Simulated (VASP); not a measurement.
# CsI (Fm-3m) in VASP: further runs

Aim: see how the results for CsI move with the level of theory and the settings. Levels: PBE, RPBE. Tasks: single point, relaxation of cell and atoms.

Program: VASP 6.6.1. These are calculated values, not measurements. Logs are shortened: lines on timing, memory, paths and dates and some standing lists are left out, and cuts for length are marked.

## Step 1: Starting point

It takes space group Fm-3m (No. 225, cubic). The conventional cell has a = 7.810 Å, b = 7.810 Å, c = 7.810 Å, α = 90.00°, β = 90.00°, γ = 90.00°. Cs (site symmetry m-3m) has 6 I at 3.91 Å as nearest neighbours. Around I (site symmetry m-3m) lie 6 Cs at 3.91 Å.

The cell comes from a database or a generator and needn't be the stable form of this composition.

## Step 2: Single point, PBE

Input file INCAR:

```
PREC = Accurate ; ENCUT = 500
EDIFF = 1E-6 ; ISMEAR = 0
SIGMA = 0.02 ; LREAL = False
LASPH = True ; NELM = 100
ALGO = Normal ; ISIF = 2
LWAVE = False ; LCHARG = False
GGA = PE ; NBANDS = 15
```

Input file KPOINTS:

```
regular mesh
0
Gamma
  6 6 6
```

Input file POSCAR:

```
CsI
1.0
    0.0000000000      3.9050812520      3.9050812520
    3.9050812520      0.0000000000      3.9050812520
    3.9050812520      3.9050812520      0.0000000000
Cs I
1 1
Direct
    0.0000000000      0.0000000000      0.0000000000
    0.5000000000      0.5000000000      0.5000000000
```

Potentials or basis: VASP PAW PBE potentials, release 64 (Cs_sv, I).

Started as:

```console
> cat potpaw_PBE.64/Cs_sv/POTCAR potpaw_PBE.64/I/POTCAR > POTCAR
> mpirun -np 1 vasp_std > vasp.out
```

OUTCAR:

```text
PREC = Accurate
   ENCUT = 500
   EDIFF = 1E-6
   ISMEAR = 0
   LREAL = False
   LASPH = True
   NELM = 100
   ISIF = 2
   GGA = PE

 ion  position               nearest neighbor table
   1  0.000  0.000  0.000-
   2  0.500  0.500  0.500-

  LATTYP: Found a face centered cubic cell.
 ALAT       =     7.8101625040

  Lattice vectors:

 A1 = (   0.0000000000,   3.9050812520,   3.9050812520)
 A2 = (   3.9050812520,   0.0000000000,   3.9050812520)
 A3 = (   3.9050812520,   3.9050812520,   0.0000000000)

Analysis of symmetry for initial positions (statically):
=====================================================================
 Subroutine PRICEL returns:
 Original cell was already a primitive cell.

 Routine SETGRP: Setting up the symmetry group for a
 face centered cubic supercell.

 Subroutine GETGRP returns: Found 48 space group operations
 (whereof 48 operations were pure point group operations)
 out of a pool of 48 trial point group operations.

The static configuration has the point symmetry O_h .

Analysis of symmetry for dynamics (positions and initial velocities):
=====================================================================
 Subroutine PRICEL returns:
 Original cell was already a primitive cell.

 Routine SETGRP: Setting up the symmetry group for a
 face centered cubic supercell.

 Subroutine GETGRP returns: Found 48 space group operations
 (whereof 48 operations were pure point group operations)
 out of a pool of 48 trial point group operations.

The dynamic configuration has the point symmetry O_h .

 Subroutine INISYM returns: Found 48 space group operations
 (whereof 48 operations are pure point group operations),
 and found     1 'primitive' translations

----------------------------------------------------------------------------------------

                                     Primitive cell

  volume of cell :     119.1023

  direct lattice vectors                    reciprocal lattice vectors
     0.000000000  3.905081252  3.905081252    -0.128038309  0.128038309  0.128038309
     3.905081252  0.000000000  3.905081252     0.128038309 -0.128038309  0.128038309
     3.905081252  3.905081252  0.000000000     0.128038309  0.128038309 -0.128038309

  length of vectors
     5.522618869  5.522618869  5.522618869     0.221768856  0.221768856  0.221768856

  position of ions in fractional coordinates (direct lattice)
     0.000000000  0.000000000  0.000000000
     0.500000000  0.500000000  0.500000000

  ion indices of the primitive-cell ions
   primitive index   ion index
                 1           1
                 2           2

----------------------------------------------------------------------------------------

 KPOINTS: regular mesh

Automatic generation of k-mesh.
 Grid dimensions read from file:
 generate k-points for:    6    6    6

 Generating k-lattice:

  Cartesian coordinates                     Fractional coordinates (reciprocal lattice)
    -0.021339718  0.021339718  0.021339718     0.166666667  0.000000000  0.000000000
     0.021339718 -0.021339718  0.021339718     0.000000000  0.166666667  0.000000000
     0.021339718  0.021339718 -0.021339718     0.000000000  0.000000000  0.166666667

  Length of vectors
     0.036961476  0.036961476  0.036961476

  Shift w.r.t. Gamma in fractional coordinates (k-lattice)
     0.000000000  0.000000000  0.000000000

 Subroutine IBZKPT returns following result:
 ===========================================

 Found     16 irreducible k-points:

 Following reciprocal coordinates:
            Coordinates               Weight
  0.000000  0.000000  0.000000      1.000000
  0.166667  0.000000  0.000000      8.000000
  0.333333  0.000000  0.000000      8.000000
  0.500000  0.000000  0.000000      4.000000
  0.166667  0.166667  0.000000      6.000000
  0.333333  0.166667  0.000000     24.000000
[... 8 lines left out ...]
 -0.333333  0.333333  0.166667     24.000000
 -0.333333  0.500000  0.166667     12.000000
   k-points           NKPTS =     16   k-points in BZ     NKDIM =     16   number of bands    NBANDS=     15
   number of dos      NEDOS =    301   number of ions     NIONS =      2
   total plane-waves  NPLWV =  64000
   dimension x,y,z NGX =    40 NGY =   40 NGZ =   40
   dimension x,y,z NGXF=    80 NGYF=   80 NGZF=   80
   ions per type =               1   1
   NGX,Y,Z   is equivalent  to a cutoff of  12.04, 12.04, 12.04 a.u.
   NGXF,Y,Z  is equivalent  to a cutoff of  24.08, 24.08, 24.08 a.u.
 SYSTEM =  unknown system
   PREC   = accura    normal or accurate (medium, high low for compatibility)
   ISTART =      0    job   : 0-new  1-cont  2-samecut
   ICHARG =      2    charge: 1-file 2-atom 10-const
   ISPIN  =      1    spin polarized calculation?
   LNONCOLLINEAR =      F non collinear calculations
   LSORBIT =      F    spin-orbit coupling
   LASPH  =      T    aspherical Exc in radial PAW
   ENCUT  =  500.0 eV  36.75 Ry    6.06 a.u.  10.07 10.07 10.07*2*pi/ulx,y,z
   NELM   =    100;   NELMIN=  2; NELMDL= -5     # of ELM steps
   EDIFF  = 0.1E-05   stopping-criterion for ELM
   LREAL  =      F    real-space projection
   EDIFFG = 0.1E-04   stopping-criterion for IOM
   NSW    =      0    number of steps for IOM
   IBRION =     -1    ionic relax: 0-MD 1-quasi-New 2-CG
   NFREE  =      0    steps in history (QN), initial steepest desc. (CG)
   ISIF   =      2    stress and relaxation
   ISYM   =      2    0-nonsym 1-usesym 2-fastsym
   POTIM  = 0.5000    time-step for ionic-motion
   TEBEG  =    0.0;   TEEND  =   0.0 temperature during run
   PSTRESS=    0.0 pullay stress
   NELECT =      16.0000    total number of electrons
   NUPDOWN=      -1.0000    fix difference up-down
   EMIN   =  10.00;   EMAX   =-10.00  energy-range for DOS
   EFERMI =   0.00;   METHOD = LEGACY
   ISMEAR =     0;   SIGMA  =   0.02  broadening in eV -4-tet -1-fermi 0-gaus
   EFERMI_NEDOS =   21; number of points for ismear=-14 and -15
   IALGO  =     38    algorithm
   IMIX   =      4    mixing-type and parameters
     AMIX     =   0.40;   BMIX     =  1.00
     AMIX_MAG =   1.60;   BMIX_MAG =  1.00
  volume/ion in A,a.u.               =      59.55       401.87
  Fermi-wavevector in a.u.,A,eV,Ry     =   0.838445  1.584432  9.564767  0.702991
  Thomas-Fermi vector in A             =   1.952501
   LORBIT       =      0    0 simple, 1 ext, 2 COOP (PROOUT), +10 PAW based schemes
   GGA     = PE    functional components
   LHFCALC =     F    Hartree Fock is set to
   AEXX    =    0.0000 exact exchange contribution
   IVDW    =     0    specifies the selected vdW correction
   LEPSILON=     F    determine dielectric tensor
   LRPA    =     F    only Hartree local field effects (RPA)
 non-spin polarized calculation
 Gauss-broadening in eV      SIGMA  =   0.02
  energy-cutoff  :      500.00
  volume of cell :      119.10
 maximum number of plane-waves:      3044
   NGX = 21   NGY = 21   NGZ = 21

 number of electron      15.9999997 magnetization

 Free energy of the ion-electron system (eV)
  ---------------------------------------------------
  ext. energy  EPLUGINS =         0.00000000
  ---------------------------------------------------
  free energy    TOTEN  =        -5.50630633 eV

  energy without entropy =       -5.50630633  energy(sigma->0) =       -5.50630633

 E-fermi :  -0.6153     XC(G=0):  -6.7253

 val. band max:       -0.7532257686   @ k =   0.0000   0.0000   0.0000
 cond. band min:       3.1420555148   @ k =   0.0000   0.0000   0.0000
 fundamental gap:      3.8952812834
 Fermi energy:        -0.6153411615

 k-point     1 :       0.0000    0.0000    0.0000
  band No.  band energies     occupation
      1     -20.7145      2.00000
      2     -10.9410      2.00000
      3      -7.5115      2.00000
      4      -7.5115      2.00000
      5      -7.5115      2.00000
      6      -0.7532      2.00000
      7      -0.7532      2.00000
      8      -0.7532      2.00000
      9       3.1421      0.00000
     10       4.9130      0.00000
     11       4.9130      0.00000
     12       4.9130      0.00000
     13       5.4617      0.00000
     14       5.4617      0.00000
     15       8.0724      0.00000

 k-point     2 :       0.1667    0.0000    0.0000
  band No.  band energies     occupation
      1     -20.7127      2.00000
      2     -10.9507      2.00000
      3      -7.5123      2.00000
      4      -7.5123      2.00000
      5      -7.5010      2.00000
      6      -0.9865      2.00000
      7      -0.8417      2.00000
      8      -0.8417      2.00000
      9       3.6656      0.00000
     10       4.8872      0.00000
     11       5.1686      0.00000
     12       5.1686      0.00000
     13       5.8289      0.00000
     14       5.8289      0.00000
     15       8.7839      0.00000

 k-point     3 :       0.3333    0.0000    0.0000
  band No.  band energies     occupation
      1     -20.7090      2.00000
      2     -10.9700      2.00000
      3      -7.5140      2.00000
      4      -7.5140      2.00000
      5      -7.4802      2.00000
      6      -1.3634      2.00000
      7      -1.0052      2.00000
      8      -1.0052      2.00000
      9       4.6655      0.00000
     10       5.1829      0.00000
     11       5.8808      0.00000
     12       5.8808      0.00000
     13       6.7635      0.00000
     14       6.7635      0.00000
     15       8.4608      0.00000
[... 199 lines left out ...]
 k-point    15 :      -0.3333    0.3333    0.1667
  band No.  band energies     occupation
      1     -20.7056      2.00000
      2     -10.9435      2.00000
      3      -7.5958      2.00000
      4      -7.5889      2.00000
      5      -7.4939      2.00000
      6      -1.2536      2.00000
      7      -1.0108      2.00000
      8      -1.0009      2.00000
      9       4.9920      0.00000
     10       5.1023      0.00000
     11       6.1838      0.00000
     12       6.1976      0.00000
     13       7.1480      0.00000
     14       7.8896      0.00000
     15       7.9543      0.00000

 k-point    16 :      -0.3333    0.5000    0.1667
  band No.  band energies     occupation
      1     -20.7051      2.00000
      2     -10.9261      2.00000
      3      -7.6454      2.00000
      4      -7.5984      2.00000
      5      -7.5141      2.00000
      6      -1.0952      2.00000
      7      -1.0165      2.00000
      8      -0.9204      2.00000
      9       4.3050      0.00000
     10       5.6576      0.00000
     11       5.7433      0.00000
     12       6.2717      0.00000
     13       7.0124      0.00000
     14       7.5738      0.00000
     15       8.3789      0.00000

------------------------ aborting loop because EDIFF is reached ----------------------------------------

  FORCE on cell =-STRESS in cart. coord.  units (eV):
  Direction    XX          YY          ZZ          XY          YZ          ZX
  --------------------------------------------------------------------------------------
  -------------------------------------------------------------------------------------
  Total        0.1269391      0.1269391      0.1269391     -0.0000000     -0.0000000      0.0000000
  in kB        1.7075991      1.7075991      1.7075991     -0.0000000     -0.0000000      0.0000000
  external PRESSURE =       1.7075991 kB  Pullay stress =       0.0000000 kB

 VOLUME and BASIS-vectors are now :
 -----------------------------------------------------------------------------
  energy-cutoff  :      500.00
  volume of cell :      119.10
      direct lattice vectors                 reciprocal lattice vectors
     0.000000000  3.905081252  3.905081252    -0.128038309  0.128038309  0.128038309
     3.905081252  0.000000000  3.905081252     0.128038309 -0.128038309  0.128038309
     3.905081252  3.905081252  0.000000000     0.128038309  0.128038309 -0.128038309

 POSITION                                       TOTAL-FORCE (eV/Angst)
 -----------------------------------------------------------------------------------
      0.00000      0.00000      0.00000         0.000000     -0.000000      0.000000
      3.90508      3.90508      3.90508        -0.000000      0.000000     -0.000000
 -----------------------------------------------------------------------------------
    total drift:                                0.000000     -0.000000     -0.000000

  FREE ENERGIE OF THE ION-ELECTRON SYSTEM (eV)
  ---------------------------------------------------
  free  energy   TOTEN  =        -5.5063063277 eV

  energy  without entropy=       -5.5063063277  energy(sigma->0) =       -5.50630633
```

Wall time 43 s (1 thread of Intel Xeon Platinum 8375C at 2.90GHz (Ice Lake), shared host); peak memory 0.24 GiB.

Results:

| Quantity | Value |
| --- | --- |
| Free energy | -5.5063 eV |
| Pressure | 0.2 GPa |
| Band gap on the k mesh | 3.90 eV, direct |

Caveat: spin-orbit coupling is left out, which moves the levels of the heavy elements. Expect the measured gap to be larger: semilocal functionals such as PBE lack the derivative discontinuity.

## Step 3: Single point, PBE

Input file run.py:

```python
from ase.calculators.vasp import Vasp
from ase.dft.bandgap import bandgap
from ase.io import read

atoms = read('CsI.xyz')
calc = Vasp(
    directory='calc',
    xc='pbe',
    pp='PBE',
    setups='minimal',
    prec='Accurate',
    encut=500,
    ediff=1e-06,
    ismear=0,
    sigma=0.02,
    lreal=False,
    lasph=True,
    nelm=100,
    algo='Normal',
    isif=2,
    lwave=False,
    lcharg=False,
    kpts=[6, 6, 6],
    gamma=True,
    nbands=15,
)
atoms.calc = calc

print('energy (eV):', atoms.get_potential_energy())
print('free energy (eV):', atoms.get_potential_energy(force_consistent=True))
print('forces (eV/A):')
print(atoms.get_forces())
print('stress (eV/A^3, Voigt):', atoms.get_stress())
print('Fermi level (eV):', calc.get_fermi_level())
gap, top, bottom = bandgap(calc)
print('band gap (eV):', gap, 'from (spin, k, band)', top, 'to', bottom)
```

Input file CsI.xyz:

```xyz
2
Lattice="0.0000000000 3.9050812520 3.9050812520 3.9050812520 0.0000000000 3.9050812520 3.9050812520 3.9050812520 0.0000000000" Properties=species:S:1:pos:R:3 pbc="T T T"
Cs     0.0000000000      0.0000000000      0.0000000000
I      3.9050812520      3.9050812520      3.9050812520
```

Potentials or basis: VASP PAW PBE potentials, release 64 (Cs_sv, I).

Started as:

```console
> python run.py
```

The program printed:

```text
energy (eV): -5.50630633
free energy (eV): -5.50630633
forces (eV/A):
[[ 0. -0.  0.]
 [-0.  0. -0.]]
stress (eV/A^3, Voigt): [-0.0010658 -0.0010658 -0.0010658  0.        -0.        -0.       ]
Fermi level (eV): -0.61534116
band gap (eV): 3.8952999999999998 from (spin, k, band) (0, np.int64(0), np.int64(7)) to (0, np.int64(0), np.int64(8))
```

OUTCAR:

```text
ENCUT = 500.000000
   EDIFF = 1.00e-06
   GGA = PE
   PREC = Accurate
   ISIF = 2
   ISMEAR = 0
[... 499 lines left out ...]
      0.00000      0.00000      0.00000         0.000000     -0.000000      0.000000
      3.90508      3.90508      3.90508        -0.000000      0.000000     -0.000000
 -----------------------------------------------------------------------------------
    total drift:                                0.000000     -0.000000     -0.000000

  FREE ENERGIE OF THE ION-ELECTRON SYSTEM (eV)
  ---------------------------------------------------
  free  energy   TOTEN  =        -5.5063063277 eV

  energy  without entropy=       -5.5063063277  energy(sigma->0) =       -5.50630633
```

INCAR:

```text
ENCUT = 500.000000
SIGMA = 0.020000
EDIFF = 1.00e-06
ALGO = Normal
GGA = PE
PREC = Accurate
ISIF = 2
ISMEAR = 0
NBANDS = 15
NELM = 100
LASPH = .TRUE.
LCHARG = .FALSE.
LWAVE = .FALSE.
LREAL = .FALSE.
```

Run time: 58 s. Hardware: 1 thread of Intel Xeon Platinum 8375C at 2.90GHz (Ice Lake), shared host; peak memory 0.24 GiB.

What came out:

```
Free energy            : -5.5063 eV
Pressure               : 0.2 GPa
Band gap on the k mesh : 3.90 eV, direct
```

Caveat: spin-orbit coupling is left out, which moves the levels of the heavy elements.

## Step 4: Relaxation of cell and atoms, RPBE

Input file INCAR:

```
SYSTEM = CsI
PREC     = Accurate       ! precision mode
ENCUT    = 600            ! plane-wave cutoff, eV
EDIFF    = 1E-7           ! SCF threshold, eV
ISMEAR   = -1             ! smearing method
SIGMA    = 0.05           ! smearing width, eV
LREAL    = .FALSE.        ! projectors in reciprocal space
LASPH    = .TRUE.         ! aspherical terms in the spheres
NELM     = 80             ! most SCF steps
ALGO     = Normal         ! electronic algorithm
ISIF     = 3              ! what is computed and relaxed
LWAVE    = .FALSE.        ! write WAVECAR
LCHARG   = .FALSE.        ! write CHGCAR
GGA      = RP             ! functional
IBRION   = 2              ! ionic algorithm
NSW      = 40             ! ionic steps
EDIFFG   = -0.01          ! ionic threshold
```

Input file KPOINTS:

```
regular mesh
0
G
  6 6 6
  0 0 0
```

POSCAR is that of step 2.

Started as:

```console
> cat potpaw_PBE.64/Cs_sv/POTCAR potpaw_PBE.64/I/POTCAR > POTCAR
> mpirun -np 1 vasp_std > vasp.out
```

It took 2.2 min on 1 thread of Intel Xeon Platinum 8375C at 2.90GHz (Ice Lake), shared host; peak memory 0.34 GiB.

Results (log left out):

| Property | Result |
| --- | --- |
| Free energy | -5.2169 eV |
| Relaxed volume | 67.49 Å³/atom |
| Relaxed cell | a = 5.758 Å, b = 5.758 Å, c = 5.758 Å, α = 60.00°, β = 60.00°, γ = 60.00° |
| Space group after relaxing (to 0.05 Å) | Fm-3m (No. 225) |
| Energy gained by relaxing | 22.7 meV/atom |
| Ionic steps | 5 |
| Pressure after relaxing | 0.0 GPa |
| Band gap on the k mesh | 3.92 eV, direct |

The path:
| step | energy change (eV) | largest force (eV/Å) | pressure (GPa) | volume (Å³) |
| --- | --- | --- | --- | --- |
| 1 | 0.0000 | 0.0000 | 1.04 | 119.10 |
| 2 | -0.0320 | 0.0000 | 0.51 | 125.86 |
| 3 | -0.0390 | 0.0000 | -0.28 | 142.08 |
| 4 | -0.0454 | 0.0000 | -0.03 | 135.73 |
| 5 | -0.0454 | 0.0000 | 0.00 | 134.97 |

Final structure:
```yaml
crystal:
  lattice:
    - [0.00000, 4.07134, 4.07134]
    - [4.07134, 0.00000, 4.07134]
    - [4.07134, 4.07134, 0.00000]
  atoms:
    - { symbol: Cs, position: [0.00000, 0.00000, 0.00000] }
    - { symbol: I, position: [0.50000, 0.50000, 0.50000] }
```

Levels at points of the mesh, in eV from the valence-band top:
```tsv
k point	band 4	band 5	band 6	band 7	band 8	band 9	band 10	band 11	band 12
(0.00, 0.00, 0.00)	-7.07	-7.07	0.00	0.00	0.00	3.92	5.79	5.79	5.79
(0.50, 0.00, 0.00)	-7.07	-7.05	-0.57	-0.22	-0.22	5.85	6.20	7.16	7.16
(0.50, 0.50, 0.00)	-7.10	-7.10	-0.27	-0.09	-0.09	4.77	5.71	6.86	7.06
```

Caveat: the PAW data sets were made with another functional, which shifts forces and pressure a little; spin-orbit coupling is left out, which moves the levels of the heavy elements. A k mesh can miss the band edges.

## Step 5: The reference run

An earlier run on the cell as given: functional PBE; potentials or basis VASP PAW PBE potentials, release 64 (Cs_sv, I); cutoff 520 eV; k mesh 6 × 6 × 6; occupations fermi-dirac, width 0.05 eV; no spin polarisation.

* Pressure: 0.2 GPa
* Band gap on the k mesh: 3.90 eV, direct

## Step 6: Overview

```tsv
task	level	cell	cutoff (eV)	smearing	gap on the mesh (eV)	pressure (GPa)
single point	PBE	as given	500	gaussian 0.02 eV	3.90	0.2
relaxation of cell and atoms	RPBE	relaxed	600	fermi-dirac 0.05 eV	3.92	0.0
single point	PBE	as given	520	fermi-dirac 0.05 eV	3.90	0.2
```

Alike in all rows: potentials or basis VASP PAW PBE potentials, release 64 (Cs_sv, I); no spin polarisation; k mesh 6 × 6 × 6.

Caveats: spin-orbit coupling is left out, which moves the levels of the heavy elements; the PAW data sets were made with another functional, which shifts forces and pressure a little (some runs).

Total energies depend on the potentials used, so only differences within one code and one set of settings carry meaning.
